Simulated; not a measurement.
Sensitivity of the gradients in AlP with indium replacing Al to the input

Cell: a supercell of AlP (zinc blende type, F-43m) built from a structure deposited in the COD (the entry's cell lengths or inner coordinates differ somewhat from later room-temperature determinations), with all atoms left at the host's positions.

Space group F-43m (No. 216); a = 16.3530 Å.

| site | Wyckoff | site symmetry | x | y | z |
| --- | --- | --- | --- | --- | --- |
| In | 4a | -43m | 0.0000 | 0.0000 | 0.0000 |
| Al2 | 48h | ..m | 0.1667 | 0.0000 | 0.1667 |
| Al5 | 16e | .3m | 0.3333 | 0.8333 | 0.1667 |
| Al9 | 16e | .3m | 0.6667 | 0.6667 | 0.3333 |
| Al15 | 24f | 2.mm | 0.5000 | 0.6667 | 0.5000 |
| P28 | 16e | .3m | 0.0833 | 0.9167 | 0.0833 |
| P29 | 24g | 2.mm | 0.2500 | 0.9167 | 0.2500 |
| P33 | 48h | ..m | 0.5833 | 0.7500 | 0.4167 |
| P41 | 16e | .3m | 0.4167 | 0.5833 | 0.4167 |
| P54 | 4c | -43m | 0.7500 | 0.2500 | 0.7500 |

One atom of each set is listed; the run and its k-mesh use a cell of 54 atoms with edges of 11.56, 11.56, 11.56 Å.

Reference run. Method: Kohn–Sham DFT, PBE, plane waves and PAW, scalar-relativistic, 420 eV cutoff, Γ-centred 2×2×2 k-points, Fermi–Dirac smearing 0.01 eV.

(1) The input is changed as follows: `scf.convergence.dr2_threshold`: not typed → 1e-08; `crystal.symmetry`: not typed → {detect: false}; `scf.mixing.algorithm`: not typed → broyden; `scf.mixing.beta`: not typed → 0.1; `scf.mixing.ndim`: not typed → 4. What happens to V_zz (10²¹ V/m²) and η?

## Answers

(1) 

```tsv
site	V_zz reference	η reference	V_zz changed	η changed
In	0.00	–	<0.005	–
Al2	0.026	0.84	0.026	0.83
P28	0.57	0.00	0.57	0.00
P29	-0.078	0.13	-0.078	0.13
P33	0.067	0.56	0.067	0.56
P41	-0.024	0.00	-0.024	0.00
```

No V_zz moves by more than 0.01. Other sites with |V_zz| of 0.02 or less aren't listed. SCF iterations: 7 and 15. New warnings: stress scf threshold loose.

On the reference run: The defect repeats with the cell of 54 atoms, so it feels its images: sites between two images don't show the values beside a lone defect, and zeros or small values of η there can come from the images' arrangement. Without spin–orbit coupling (the program notes it for In) the gradients can shift by some per cent, and by up to a factor of two, as the program warns. The neighbours have not yet relaxed around the defect (largest force 2.0 eV/Å), so a real crystal will differ.

Timing: of two timed runs behind this (inputs of 54 atoms), the shorter took 54 s of wall time and the longer 3.3 min, on one thread of Arm Neoverse V2. Launch command: `dft run input.yaml --threads 1 --pin off --max-ram 3072MiB --backend cpu --events-out ev --progress --plain --runs-dir out`. The machines were shared, and the program was a development build.
